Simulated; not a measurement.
Geometry optimisation: input, command and trajectory.

```yaml
crystal:
  lattice:
    - [-5.4423087469, -5.4423087469, 5.4423087469]
    - [5.4423087469, 5.4423087469, 5.4423087469]
    - [-5.4423087469, 5.4423087469, -5.4423087469]
  atoms:
    - { symbol: Zn, position: [0.2477905313, 0.5, 0.2477905313] }
    - { symbol: Zn, position: [0.4885033349, 0.5, 0.0] }
    - { symbol: Zn, position: [0.2477905313, 0.7477905313, 0.0] }
    - { symbol: Zn, position: [0.7522094687, 0.5, 0.7522094687] }
    - { symbol: Zn, position: [0.5, 0.75, 0.75] }
    - { symbol: Zn, position: [0.25, 0.0, 0.75] }
    - { symbol: Zn, position: [0.0, 0.5, 0.4885033349] }
    - { symbol: Zn, position: [0.75, 0.75, 0.5] }
    - { symbol: Zn, position: [0.5114966651, 0.0114966651, 0.5114966651] }
    - { symbol: Zn, position: [0.25, 0.25, 0.5] }
    - { symbol: Zn, position: [0.0, 0.7477905313, 0.2477905313] }
    - { symbol: Zn, position: [0.75, 0.0, 0.25] }
    - { symbol: Zn, position: [0.5, 0.25, 0.25] }
    - { symbol: Zn, position: [0.0, -0.0114966651, 0.0] }
    - { symbol: Zn, position: [0.7522094687, 0.2522094687, 0.0] }
    - { symbol: Zn, position: [0.0, 0.2522094687, 0.7522094687] }
    - { symbol: S, position: [0.0, 0.2355035317, 0.0] }
    - { symbol: S, position: [0.2469722191, 0.2486086216, 0.7486086216] }
    - { symbol: S, position: [0.0, 0.5, 0.7355035317] }
    - { symbol: S, position: [0.5016364025, 0.2530277809, 0.5016364025] }
    - { symbol: S, position: [0.2513913784, 0.5, 0.4983635975] }
    - { symbol: S, position: [0.0, 0.7513913784, 0.4983635975] }
    - { symbol: S, position: [0.7486086216, 0.2486086216, 0.2469722191] }
    - { symbol: S, position: [0.4983635975, 0.5, 0.2513913784] }
    - { symbol: S, position: [0.2644964683, 0.7644964683, 0.2644964683] }
    - { symbol: S, position: [0.0, -0.0016364025, 0.2513913784] }
    - { symbol: S, position: [0.7355035317, 0.5, 0.0] }
    - { symbol: S, position: [0.4983635975, 0.7513913784, 0.0] }
    - { symbol: S, position: [0.2513913784, -0.0016364025, 0.0] }
    - { symbol: S, position: [0.7486086216, 0.7469722191, 0.7486086216] }
    - { symbol: S, position: [0.5016364025, 0.0016364025, 0.7530277809] }
    - { symbol: S, position: [0.7530277809, 0.0016364025, 0.5016364025] }
    - { symbol: "N", position: [0.0, 0.5, 0.0] }
  host:
    lattice:
      - [0.0, 2.7211543734, 2.7211543734]
      - [2.7211543734, 0.0, 2.7211543734]
      - [2.7211543734, 2.7211543734, 0.0]
    atoms:
      - { symbol: Zn, position: [0.0, 0.0, 0.0] }
      - { symbol: S, position: [0.25, 0.25, 0.25] }
total_charge: -1
basis:
  ecutwfc: 420
  xc_grid: 2
kpoints:
  mp_grid: { grid: [3, 3, 3], shift: [0.0, 0.0, 0.0] }
hamiltonian:
  xc: pbe
scf:
  occupations: { method: gaussian, width: 0.01 }
output:
  forces: true
  stress: false
  eigenvalues: true
  charged_corrections:
    defect_position: [0.0, 0.5, 0.0]
    epsilon: [[9.3732, 0.0, 0.0], [0.0, 9.3732, 0.0], [0.0, 0.0, 9.3732]]
  write_density: true
  write_potential: true
  elf: true
  volumetric_format: npy
relax:
  adjacent_minimum: "off"
  f_tol: 0.025
  max_steps: 45
```

```bash
dft run input.yaml --threads 4 --pin off --max-ram 8192MiB --backend cpu --events-out ev --progress --plain --runs-dir out
```

Level of theory: DFT PBE, scalar-relativistic, plane waves, PAW.

The cell holds a point defect: N interstitial, charge −1.

Of 5 frames 5 are shown, positions in Å and forces in eV/Å; the SCF threshold varies from step to step.

```xyz
33
Lattice="-5.4423 -5.4423 5.4423 5.4423 5.4423 5.4423 -5.4423 5.4423 -5.4423" Properties=species:S:1:pos:R:3:forces:R:3 pbc="T T T" step=1 free_energy_over_end_meV_per_atom=15.36
Zn    0.0240    2.7212    2.7212    0.5524    0.0000    0.0000
Zn    0.0626    0.0626    5.3797   -0.1530   -0.1530    0.1530
Zn    2.7212    2.7212    5.4183    0.0000    0.0000   -0.5524
Zn   -5.4664    2.7212    2.7212   -0.5524    0.0000    0.0000
Zn   -2.7212    5.4423    2.7212    0.0000    0.0000    0.0000
Zn   -5.4423    2.7212   -2.7212    0.0000    0.0000    0.0000
Zn    0.0626    5.3797    0.0626   -0.1530    0.1530   -0.1530
Zn   -2.7212    2.7212    5.4423    0.0000    0.0000    0.0000
Zn   -5.5049    0.0626    0.0626    0.1530   -0.1530   -0.1530
Zn   -2.7212    2.7212    0.0000    0.0000    0.0000    0.0000
Zn    2.7212    5.4183    2.7212    0.0000   -0.5524    0.0000
Zn   -5.4423   -2.7212    2.7212    0.0000    0.0000    0.0000
Zn   -2.7212    0.0000    2.7212    0.0000    0.0000    0.0000
Zn   -0.0626   -0.0626   -0.0626    0.1530    0.1530    0.1530
Zn   -2.7212   -2.7212    5.4664    0.0000    0.0000    0.5524
Zn   -2.7212    5.4664   -2.7212    0.0000    0.5524    0.0000
S     1.2817    1.2817    1.2817   -0.2919   -0.2919   -0.2919
S    -4.0653    4.0831   -1.3771    0.0434   -0.0413   -0.0434
S    -1.2817    6.7240   -1.2817    0.2919   -0.2919    0.2919
S    -4.0831    1.3771    1.3771    0.0413    0.0434    0.0434
S    -1.3592    4.0653    1.3771   -0.0413   -0.0434    0.0434
S     1.3771    6.8016    1.3771    0.0434    0.0413    0.0434
S    -4.0653   -1.3771    4.0831    0.0434   -0.0434   -0.0413
S    -1.3592    1.3771    4.0653   -0.0413    0.0434   -0.0434
S     1.2817    4.1606    4.1606   -0.2919    0.2919    0.2919
S    -1.3771    1.3592   -1.3771   -0.0434    0.0413   -0.0434
S    -1.2817   -1.2817    6.7240    0.2919    0.2919   -0.2919
S     1.3771    1.3771    6.8016    0.0434    0.0434    0.0413
S    -1.3771   -1.3771    1.3592   -0.0434   -0.0434    0.0413
S    -4.0831    4.0653    4.0653    0.0413   -0.0434   -0.0434
S    -6.8194    1.3771   -1.3592   -0.0434    0.0434   -0.0413
S    -6.8194   -1.3592    1.3771   -0.0434   -0.0413    0.0434
N     2.7212    2.7212    2.7212    0.0000    0.0000    0.0000
33
Lattice="-5.4423 -5.4423 5.4423 5.4423 5.4423 5.4423 -5.4423 5.4423 -5.4423" Properties=species:S:1:pos:R:3:forces:R:3 pbc="T T T" step=2 free_energy_over_end_meV_per_atom=7.41
Zn    0.0900    2.7212    2.7212    0.4406    0.0000    0.0000
Zn    0.0837    0.0837    5.3586   -0.0620   -0.0620    0.0620
Zn    2.7212    2.7212    5.3523    0.0000    0.0000   -0.4406
Zn   -5.5323    2.7212    2.7212   -0.4406    0.0000    0.0000
Zn   -2.7212    5.4423    2.7212    0.0000    0.0000    0.0000
Zn   -5.4423    2.7212   -2.7212    0.0000    0.0000    0.0000
Zn    0.0837    5.3586    0.0837   -0.0620    0.0620   -0.0620
Zn   -2.7212    2.7212    5.4423    0.0000    0.0000    0.0000
Zn   -5.5260    0.0837    0.0837    0.0620   -0.0620   -0.0620
Zn   -2.7212    2.7212    0.0000    0.0000    0.0000    0.0000
Zn    2.7212    5.3523    2.7212    0.0000   -0.4406    0.0000
Zn   -5.4423   -2.7212    2.7212    0.0000    0.0000    0.0000
Zn   -2.7212    0.0000    2.7212    0.0000    0.0000    0.0000
Zn   -0.0837   -0.0837   -0.0837    0.0620    0.0620    0.0620
Zn   -2.7212   -2.7212    5.5323    0.0000    0.0000    0.4406
Zn   -2.7212    5.5323   -2.7212    0.0000    0.4406    0.0000
S     1.2488    1.2488    1.2488   -0.1940   -0.1940   -0.1940
S    -4.0448    4.0949   -1.3975   -0.0392   -0.0369    0.0392
S    -1.2488    6.6911   -1.2488    0.1940   -0.1940    0.1940
S    -4.0949    1.3975    1.3975    0.0369   -0.0392   -0.0392
S    -1.3474    4.0448    1.3975   -0.0369    0.0392   -0.0392
S     1.3975    6.7897    1.3975   -0.0392    0.0369   -0.0392
S    -4.0448   -1.3975    4.0949   -0.0392    0.0392   -0.0369
S    -1.3474    1.3975    4.0448   -0.0369   -0.0392    0.0392
S     1.2488    4.1935    4.1935   -0.1940    0.1940    0.1940
S    -1.3975    1.3474   -1.3975    0.0392    0.0369    0.0392
S    -1.2488   -1.2488    6.6911    0.1940    0.1940   -0.1940
S     1.3975    1.3975    6.7897   -0.0392   -0.0392    0.0369
S    -1.3975   -1.3975    1.3474    0.0392    0.0392    0.0369
S    -4.0949    4.0448    4.0448    0.0369    0.0392    0.0392
S    -6.8398    1.3975   -1.3474    0.0392   -0.0392   -0.0369
S    -6.8398   -1.3474    1.3975    0.0392   -0.0369   -0.0392
N     2.7212    2.7212    2.7212    0.0000    0.0000    0.0000
33
Lattice="-5.4423 -5.4423 5.4423 5.4423 5.4423 5.4423 -5.4423 5.4423 -5.4423" Properties=species:S:1:pos:R:3:forces:R:3 pbc="T T T" step=3 free_energy_over_end_meV_per_atom=1.59
Zn    0.2699    2.7212    2.7212    0.0125    0.0000    0.0000
Zn    0.1500    0.1500    5.2924    0.0918    0.0918   -0.0918
Zn    2.7212    2.7212    5.1724    0.0000    0.0000   -0.0125
Zn   -5.7122    2.7212    2.7212   -0.0125    0.0000    0.0000
Zn   -2.7212    5.4423    2.7212    0.0000    0.0000    0.0000
Zn   -5.4423    2.7212   -2.7212    0.0000    0.0000    0.0000
Zn    0.1500    5.2924    0.1500    0.0918   -0.0918    0.0918
Zn   -2.7212    2.7212    5.4423    0.0000    0.0000    0.0000
Zn   -5.5923    0.1500    0.1500   -0.0918    0.0918    0.0918
Zn   -2.7212    2.7212    0.0000    0.0000    0.0000    0.0000
Zn    2.7212    5.1724    2.7212    0.0000   -0.0125    0.0000
Zn   -5.4423   -2.7212    2.7212    0.0000    0.0000    0.0000
Zn   -2.7212    0.0000    2.7212    0.0000    0.0000    0.0000
Zn   -0.1500   -0.1500   -0.1500   -0.0918   -0.0918   -0.0918
Zn   -2.7212   -2.7212    5.7122    0.0000    0.0000    0.0125
Zn   -2.7212    5.7122   -2.7212    0.0000    0.0125    0.0000
S     1.1563    1.1563    1.1563    0.3183    0.3183    0.3183
S    -4.0176    4.1224   -1.4247    0.0249   -0.0363   -0.0249
S    -1.1563    6.5986   -1.1563   -0.3183    0.3183   -0.3183
S    -4.1224    1.4247    1.4247    0.0363    0.0249    0.0249
S    -1.3199    4.0176    1.4247   -0.0363   -0.0249    0.0249
S     1.4247    6.7622    1.4247    0.0249    0.0363    0.0249
S    -4.0176   -1.4247    4.1224    0.0249   -0.0249   -0.0363
S    -1.3199    1.4247    4.0176   -0.0363    0.0249   -0.0249
S     1.1563    4.2860    4.2860    0.3183   -0.3183   -0.3183
S    -1.4247    1.3199   -1.4247   -0.0249    0.0363   -0.0249
S    -1.1563   -1.1563    6.5986   -0.3183   -0.3183    0.3183
S     1.4247    1.4247    6.7622    0.0249    0.0249    0.0363
S    -1.4247   -1.4247    1.3199   -0.0249   -0.0249    0.0363
S    -4.1224    4.0176    4.0176    0.0363   -0.0249   -0.0249
S    -6.8670    1.4247   -1.3199   -0.0249    0.0249   -0.0363
S    -6.8670   -1.3199    1.4247   -0.0249   -0.0363    0.0249
N     2.7212    2.7212    2.7212    0.0000    0.0000    0.0000
33
Lattice="-5.4423 -5.4423 5.4423 5.4423 5.4423 5.4423 -5.4423 5.4423 -5.4423" Properties=species:S:1:pos:R:3:forces:R:3 pbc="T T T" step=4 free_energy_over_end_meV_per_atom=0.20
Zn    0.2515    2.7212    2.7212   -0.0666    0.0000    0.0000
Zn    0.1292    0.1292    5.3131    0.0128    0.0128   -0.0128
Zn    2.7212    2.7212    5.1908    0.0000    0.0000    0.0666
Zn   -5.6938    2.7212    2.7212    0.0666    0.0000    0.0000
Zn   -2.7212    5.4423    2.7212    0.0000    0.0000    0.0000
Zn   -5.4423    2.7212   -2.7212    0.0000    0.0000    0.0000
Zn    0.1292    5.3131    0.1292    0.0128   -0.0128    0.0128
Zn   -2.7212    2.7212    5.4423    0.0000    0.0000    0.0000
Zn   -5.5715    0.1292    0.1292   -0.0128    0.0128    0.0128
Zn   -2.7212    2.7212    0.0000    0.0000    0.0000    0.0000
Zn    2.7212    5.1908    2.7212    0.0000    0.0666    0.0000
Zn   -5.4423   -2.7212    2.7212    0.0000    0.0000    0.0000
Zn   -2.7212    0.0000    2.7212    0.0000    0.0000    0.0000
Zn   -0.1292   -0.1292   -0.1292   -0.0128   -0.0128   -0.0128
Zn   -2.7212   -2.7212    5.6938    0.0000    0.0000   -0.0666
Zn   -2.7212    5.6938   -2.7212    0.0000   -0.0666    0.0000
S     1.1964    1.1964    1.1964   -0.0874   -0.0874   -0.0874
S    -4.0202    4.1164   -1.4221   -0.0245    0.0078    0.0245
S    -1.1964    6.6387   -1.1964    0.0874   -0.0874    0.0874
S    -4.1164    1.4221    1.4221   -0.0078   -0.0245   -0.0245
S    -1.3259    4.0202    1.4221    0.0078    0.0245   -0.0245
S     1.4221    6.7682    1.4221   -0.0245   -0.0078   -0.0245
S    -4.0202   -1.4221    4.1164   -0.0245    0.0245    0.0078
S    -1.3259    1.4221    4.0202    0.0078   -0.0245    0.0245
S     1.1964    4.2459    4.2459   -0.0874    0.0874    0.0874
S    -1.4221    1.3259   -1.4221    0.0245   -0.0078    0.0245
S    -1.1964   -1.1964    6.6387    0.0874    0.0874   -0.0874
S     1.4221    1.4221    6.7682   -0.0245   -0.0245   -0.0078
S    -1.4221   -1.4221    1.3259    0.0245    0.0245   -0.0078
S    -4.1164    4.0202    4.0202   -0.0078    0.0245    0.0245
S    -6.8644    1.4221   -1.3259    0.0245   -0.0245    0.0078
S    -6.8644   -1.3259    1.4221    0.0245    0.0078   -0.0245
N     2.7212    2.7212    2.7212    0.0000    0.0000    0.0000
33
Lattice="-5.4423 -5.4423 5.4423 5.4423 5.4423 5.4423 -5.4423 5.4423 -5.4423" Properties=species:S:1:pos:R:3:forces:R:3 pbc="T T T" step=5 free_energy_over_end_meV_per_atom=0.00
Zn    0.2418    2.7212    2.7212    0.0097    0.0000    0.0000
Zn    0.1358    0.1358    5.3065   -0.0030   -0.0030    0.0030
Zn    2.7212    2.7212    5.2005    0.0000    0.0000   -0.0097
Zn   -5.6842    2.7212    2.7212   -0.0097    0.0000    0.0000
Zn   -2.7212    5.4423    2.7212    0.0000    0.0000    0.0000
Zn   -5.4423    2.7212   -2.7212    0.0000    0.0000    0.0000
Zn    0.1358    5.3065    0.1358   -0.0030    0.0030   -0.0030
Zn   -2.7212    2.7212    5.4423    0.0000    0.0000    0.0000
Zn   -5.5781    0.1358    0.1358    0.0030   -0.0030   -0.0030
Zn   -2.7212    2.7212    0.0000    0.0000    0.0000    0.0000
Zn    2.7212    5.2005    2.7212    0.0000   -0.0097    0.0000
Zn   -5.4423   -2.7212    2.7212    0.0000    0.0000    0.0000
Zn   -2.7212    0.0000    2.7212    0.0000    0.0000    0.0000
Zn   -0.1358   -0.1358   -0.1358    0.0030    0.0030    0.0030
Zn   -2.7212   -2.7212    5.6842    0.0000    0.0000    0.0097
Zn   -2.7212    5.6842   -2.7212    0.0000    0.0097    0.0000
S     1.1886    1.1886    1.1886    0.0009    0.0009    0.0009
S    -4.0220    4.1150   -1.4203   -0.0039   -0.0027    0.0039
S    -1.1886    6.6309   -1.1886   -0.0009    0.0009   -0.0009
S    -4.1150    1.4203    1.4203    0.0027   -0.0039   -0.0039
S    -1.3273    4.0220    1.4203   -0.0027    0.0039   -0.0039
S     1.4203    6.7697    1.4203   -0.0039    0.0027   -0.0039
S    -4.0220   -1.4203    4.1150   -0.0039    0.0039   -0.0027
S    -1.3273    1.4203    4.0220   -0.0027   -0.0039    0.0039
S     1.1886    4.2537    4.2537    0.0009   -0.0009   -0.0009
S    -1.4203    1.3273   -1.4203    0.0039    0.0027    0.0039
S    -1.1886   -1.1886    6.6309   -0.0009   -0.0009    0.0009
S     1.4203    1.4203    6.7697   -0.0039   -0.0039    0.0027
S    -1.4203   -1.4203    1.3273    0.0039    0.0039    0.0027
S    -4.1150    4.0220    4.0220    0.0027    0.0039    0.0039
S    -6.8626    1.4203   -1.3273    0.0039   -0.0039   -0.0027
S    -6.8626   -1.3273    1.4203    0.0039   -0.0027   -0.0039
N     2.7212    2.7212    2.7212    0.0000    0.0000    0.0000
```

The run took 6.2 min on 4 threads of Arm Neoverse N1 (shared host), peak memory 2.2 GiB.

Spin polarisation was left out, and a magnetic state may lie lower.

The relaxation kept the symmetry at the defect while a level is partly filled, so a distortion that splits the level (Jahn–Teller) was held off and may lie lower. The cell is also small for a charged defect.